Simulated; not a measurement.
Trial inputs on Hf$_{2}$SbP

All trials start from this input:

```yaml
crystal:
  lattice:
    - [3.8016356693, 0.0, 0.0]
    - [-1.9008178346, 3.2923130655, 0.0]
    - [0.0, 0.0, 13.08008754]
  atoms:
    - { symbol: Hf, position: [0.66666667, 0.33333333, 0.89774343] }
    - { symbol: Hf, position: [0.33333333, 0.66666667, 0.39774343] }
    - { symbol: Hf, position: [0.66666667, 0.33333333, 0.60225657] }
    - { symbol: Hf, position: [0.33333333, 0.66666667, 0.10225657] }
    - { symbol: Sb, position: [0.33333333, 0.66666667, 0.75] }
    - { symbol: Sb, position: [0.66666667, 0.33333333, 0.25] }
    - { symbol: P, position: [0.0, 0.0, 0.0] }
    - { symbol: P, position: [0.0, 0.0, 0.5] }
basis:
  ecutwfc: 420
kpoints:
  mp_grid: { grid: [6, 6, 1] }
hamiltonian:
  xc: pbe
scf:
  occupations: { method: gaussian, width: 0.1 }
output:
  forces: true
  stress: true
  eigenvalues: true
```

Command:

```bash
dft run input.yaml --threads 2 --pin off --max-ram 2662MiB --backend cpu --events-out ev --progress --plain --runs-dir out
```

The run converges in 7 SCF iterations on 7 irreducible k-points: pressure 1.66 GPa, largest force 0.253 eV/Å, no gap.

These settings were drawn at random to show what each does; none of the numbers is a converged property of the crystal. Each trial's input is given as a difference from the reference's; energies are extrapolated to zero smearing where there is one, and pressure is positive in compression. Charged cells sit in a uniform background, and their pressures hang on that convention.

Trial 1:

```diff
 basis:
+  ecutrho_ratio: 3
```

The run converges in 7 SCF iterations on 7 irreducible k-points: the reference's energy to 0.01 meV per atom, pressure 1.66 GPa, largest force 0.253 eV/Å, no gap. It warns that the density cutoff lies under the recommended one.

Trial 2:

```diff
 scf:
-  occupations: { method: gaussian, width: 0.1 }
+  occupations: { method: fermi_dirac, width: 0.15 }
+  n_extra_bands: 8
```

The run converges in 8 SCF iterations on 7 irreducible k-points: energy 1.11 meV per atom above the reference, pressure 1.81 GPa, largest force 0.203 eV/Å, no gap.

Trial 3:

```diff
 kpoints:
-  mp_grid: { grid: [6, 6, 1] }
+  mp_grid: { kspacing: 0.75 }
 hamiltonian:
-  xc: pbe
+  xc: pbesol
 output:
-  eigenvalues: true
+  eigenvalues: false
```

The run converges in 7 SCF iterations on 3 irreducible k-points: pressure -2.77 GPa, largest force 0.267 eV/Å.

Trial 4:

```diff
 basis:
-  ecutwfc: 420
+  ecutwfc: 160
 scf:
-  occupations: { method: gaussian, width: 0.1 }
+  occupations: { method: tetrahedron_uncorrected }
```

The run converges in 10 SCF iterations on 7 irreducible k-points: energy 25.31 eV per atom above the reference, pressure -19.39 GPa (unreliable at so low a cutoff), largest force 3.353 eV/Å (unreliable too), no gap. It warns that the printed bands weren't solved further after the SCF; that the cutoff lies under the recommended one, 420 eV for these potentials.

Trial 5:

```diff
 hamiltonian:
+  dispersion: d4
```

The run converges in 7 SCF iterations on 7 irreducible k-points: pressure -1.16 GPa, largest force 0.256 eV/Å, no gap.

Trial 6:

```diff
 basis:
-  ecutwfc: 420
+  ecutwfc: "45 Ry"
 kpoints:
-  mp_grid: { grid: [6, 6, 1] }
+  mp_grid: { kspacing: 0.69 }
 hamiltonian:
-  xc: pbe
+  xc: lda
```

The run converges in 8 SCF iterations on 3 irreducible k-points: pressure -5.82 GPa, largest force 0.297 eV/Å, no gap.

Trial 7:

```diff
 kpoints:
-  mp_grid: { grid: [6, 6, 1] }
+  mp_grid: { kspacing: 0.6 }
 scf:
+  max_iter: 40
```

The run converges in 7 SCF iterations on 4 irreducible k-points: energy 1.32 meV per atom above the reference, pressure 1.67 GPa, largest force 0.091 eV/Å, no gap.

Trial 8:

```diff
+total_charge: -0.5
```

The run converges in 8 SCF iterations on 7 irreducible k-points: pressure -0.61 GPa (with the neutralising background of the charged cell), largest force 0.363 eV/Å, no gap.

Wall times with 8 atoms in the input: PBEsol single point, 6.8 s; LDA single point, 10 s; PBE+D4 single point, 12 s; PBE single point (6 runs), 5.6 to 17 s each. They ran on 2 threads (processor not recorded). Each time covers all that its run computed. The program was a development build.
